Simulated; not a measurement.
# NiO2: all-electron results

```yaml
crystal:
  lattice:
    - [2.79878, 0.00000, 0.00000]
    - [-1.39939, 2.42382, 0.00000]
    - [0.00000, 0.00000, 4.61827]
  atoms:
    - { symbol: Ni, position: [0.00000, 0.00000, 0.50000] }
    - { symbol: O, position: [0.66667, 0.33333, 0.70604] }
    - { symbol: O, position: [0.33333, 0.66667, 0.29396] }
```

Atom numbers follow the list: Ni1, O2, O3.

The conventional cell has a = 2.799 Å, b = 2.799 Å, c = 4.618 Å, α = 90.00°, β = 90.00°, γ = 120.00°. Around Ni (atom 1) lie 6 O at 1.88 Å. O (atom 2) has 3 Ni at 1.88 Å as nearest neighbours.

The cell is the one relaxed in the Materials Project (mp-510753), not relaxed further here; entries there can be hypothetical.

Levels of theory: DFT, PBE, all-electron LAPW, scalar-relativistic; DFT, PBE, PAW with the program's default frozen-core files, scalar-relativistic; DFT, PBE, all-electron PAW with datasets made for the crystal, scalar-relativistic.

For LAPW: a Γ-centred 11×11×6 k mesh, Fermi–Dirac smearing of 0.02 eV, basis error target 1 meV/atom, no spin polarisation. PAW takes a cutoff of 420 eV at this cell. The crystal-made all-electron datasets (AE datasets) take a cutoff of 540 eV at this cell. The runs share mesh, smearing and spin set-up. Values come from LAPW unless marked.

```json
{
  "Pressure at this cell": "2.87 GPa",
  "Band gap": "0.96 eV",
  "Stress xx, yy, zz (compression positive)": "3.64, 3.64, 1.34 GPa",
  "Largest force": "0.044 eV/Å on O2",
  "Smallest direct gap on the path": "1.41 eV",
  "Löwdin charges (with 0.12 e of the cell spilling out of the atomic basis, so their sizes and signs hang on that basis)": "Ni1 1.37, O2 -0.63 e",
  "Bader charges (from the PAW run)": "Ni1 +1.43, O2 -0.72 e",
  "Field gradients Vzz (crystal-made datasets)": "Ni1 -2.31 (η = 0.00), O2 -3.31 (η = 0.00) in 10²¹ V/m²",
  "Volume per atom": "70.5 bohr³"
}
```

Timing: 3 timed runs behind this (inputs of 3 atoms) needed 30 to 49 s of wall time each, on one thread (processor not recorded). Launch command: `dft run input.yaml --threads 1 --pin off --max-ram 4096MiB --backend cpu --events-out ev --progress --plain --runs-dir out`. The program was a development build.
